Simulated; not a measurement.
**BaLiF3: the cell at several levels of theory**

The task here is to estimate one member of a computed series from the others.

Program: an electronic-structure code. PAW datasets, plane waves, zero pressure. The values are computed, spin-unpolarised, and not measurements.

### Starting point

The symmetry is Pm-3m (No. 221, cubic); conventional cell a = 3.989 Å, 12.69 Å³ an atom. Near Ba stand 12 F at 2.82 Å; near Li stand 6 F at 1.99 Å; near F stand 2 Li at 1.99 Å and 4 Ba at 2.82 Å.

Coordinates:

```
CELL_PARAMETERS angstrom
3.98858 0.00000 0.00000
0.00000 3.98858 0.00000
0.00000 0.00000 3.98858
ATOMIC_POSITIONS crystal
Ba 0.00000 0.00000 0.00000
Li 0.50000 0.50000 0.50000
F 0.00000 0.50000 0.50000
F 0.50000 0.50000 0.00000
F 0.50000 0.00000 0.50000
```

The first run:

Contents of input.yaml:

```yaml
crystal:
  lattice:
    - [3.98858164, 0.0, 0.0]
    - [0.0, 3.98858164, 0.0]
    - [0.0, 0.0, 3.98858164]
  atoms:
    - { symbol: Ba, position: [0.0, 0.0, 0.0] }
    - { symbol: Li, position: [0.5, 0.5, 0.5] }
    - { symbol: F, position: [0.0, 0.5, 0.5] }
    - { symbol: F, position: [0.5, 0.5, 0.0] }
    - { symbol: F, position: [0.5, 0.0, 0.5] }
kpoints:
  mp_grid: { grid: [6, 6, 6] }
hamiltonian:
  xc: pbe
scf:
  occupations: { method: fermi_dirac, width: 0.02 }
relax:
  f_tol: 0.005
  cell: {}
```

The run is started by

```
$ dft run input.yaml --threads 2 --pin off --max-ram 29491MiB --backend cpu --events-out ev --progress --plain --runs-dir out
```

Among the steps run: Relaxing with PBE; Relaxing with r2SCAN; Relaxing with PBEsol; Relaxing with LDA.

One table of the session follows, with a row left open; its other results are not shown here.

| level | a (Å) | volume (Å³/atom) |
| --- | --- | --- |
| PBE | 4.035 | 13.136 |
| r2SCAN | ? | ? |
| PBEsol | 3.958 | 12.404 |
| LDA | 3.888 | 11.753 |

Estimate the missing values for r2SCAN.

The run gave: a (Å): 3.981; volume (Å³/atom): 12.619. In the column «a (Å)» it lies between PBEsol (3.958) and PBE (4.035).

In words: The first relaxation changed the volume by +3.5 % from the start. LDA gives the smallest cell and PBE the largest; they differ by 11.8 % in volume, a mean of 3.8 % in length.

Wall time of the runs with 5 atoms in the input: PBEsol relaxation, 3.6 s; PBE relaxation, 3.6 s; LDA relaxation, 5.8 s; r2SCAN relaxation, 6.7 s. They ran on 2 threads of AMD EPYC 7R13 (Zen 3). This isn't a like-for-like benchmark. The hosts were shared with other jobs. The program was a development build.
